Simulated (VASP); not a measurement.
MgTe:

```xyz
4
Lattice="4.5200 0.0000 0.0000 -2.2600 3.9144 0.0000 0.0000 0.0000 7.3300" Properties=species:S:1:pos:R:3 pbc="T T T"
Te    2.2600    1.3048    6.4870
Te    0.0000    2.6096    2.8220
Mg    2.2600    1.3048    3.6650
Mg    0.0000    2.6096    0.0000
```

```yaml
Program: VASP 6.6.1
Task: relaxation of cell and atoms
Functional: LDA
Potentials_or_basis: VASP PAW LDA potentials, release 64 (Te, Mg)
Cutoff: 600 eV
k_mesh: 7 × 7 × 4
Occupations: fermi-dirac, width 0.05 eV
Spin: no spin polarisation
```

At the start: pressure -0.1 GPa; volume 32.42 Å³/atom.

Q: Where does the relaxation end?

A: Over 9 steps the energy falls by 3.4 meV/atom and the volume is 32.27 Å³/atom (-0.5 %); space group P6_3mc (No. 186, to 0.05 Å).

Step by step:
```tsv
step	energy change (eV)	largest force (eV/Å)	pressure (GPa)	volume (Å³)
1	0.0000	0.2213	-0.14	129.69
2	-0.0105	0.0702	-0.03	129.14
3	-0.0107	0.0414	0.00	129.05
4	-0.0114	0.0355	0.01	129.02
5	-0.0130	0.0167	0.04	128.96
6	-0.0131	0.0254	0.08	128.82
7	-0.0135	0.0048	0.06	128.89
8	-0.0134	0.0063	-0.10	129.41
9	-0.0136	0.0004	0.00	129.09
```

Final structure:
```
Te Mg
1.0
     4.50875    0.00000    0.00000
    -2.25438    3.90470    0.00000
     0.00000    0.00000    7.33264
Te Mg
2 2
Direct
  0.66667 0.33333 0.88080
  0.33333 0.66667 0.38080
  0.66667 0.33333 0.50420
  0.33333 0.66667 0.00420
```

Run time: the LDA cell relaxation behind this (4 atoms in its input) took 3 min of wall time on one MPI rank of Intel Xeon Platinum 8259CL (Skylake/Cascade Lake). Launch command: `mpirun -np 1 vasp_std > vasp.out`. The host was shared with other jobs, which can slow a run.
